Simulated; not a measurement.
## Ta$_{5}$As$_{4}$: reading a single point

```
CELL_PARAMETERS angstrom
0.00000 0.00000 3.41024
4.87110 -4.87110 1.70512
4.87110 4.87110 -1.70512
ATOMIC_POSITIONS crystal
Ta 0.00000 0.00000 0.00000
As 0.28400 0.76780 0.33580
As 0.05180 0.66420 0.76780
As 0.71600 0.23220 0.66420
As 0.94820 0.33580 0.23220
Ta 0.36820 0.93680 0.67320
Ta 0.30500 0.32680 0.93680
Ta 0.63180 0.06320 0.32680
Ta 0.69500 0.67320 0.06320
```

Single point with PBE, no spin polarisation. Cutoff 420 eV, PAW datasets, 7×7×7 Γ-centred k mesh, fermi-dirac filling (width 0.1 eV).

Where is the largest force?

The largest is on As5 (and as large on other atoms): 0.42 eV/Å, components (0.42, 0.07, 0.00). It makes 81° with the line to a nearest neighbour, Ta9 at 2.60 Å.

What is the formation energy?

-0.50 eV an atom against the elements' usual phases (free molecules for gases, crystals otherwise, with no correction for O₂ or N₂), so it is bound against them; other compounds may still compete. Relaxing would lower it.

Is there a gap?

It is a metal, with about 3.3 states/eV a cell as the mean within 0.25 eV of the Fermi level, mostly Ta d (75 %) and As p (19 %).

Is the cell too large or too small?

The pressure is 7.5 GPa (compression positive), so with the atoms held at these fractions the cell would first expand. The principal stresses 6.6, 8.0, 8.0 GPa differ, so its shape would change too.

What do density and ELF say about some of the short contacts?

As–Ta at 2.60 Å: least valence density 0.41 e/Å³ and ELF 0.27 there. Ta–Ta at 2.86 Å: least valence density 0.34 e/Å³ and ELF 0.37 there. These are pseudo-fields; inside the PAW spheres they differ from the all-electron ones.

How is the charge shared?

Bader charges in e: Ta +0.47 to +0.88, As -1.00. In the mean Ta gives up most and As takes most.

Origin: a database entry at a rescaled volume.

Cost: the run behind this (9 atoms in its input) took 2.5 min (wall time) on one thread (processor not recorded). The program was a development build.
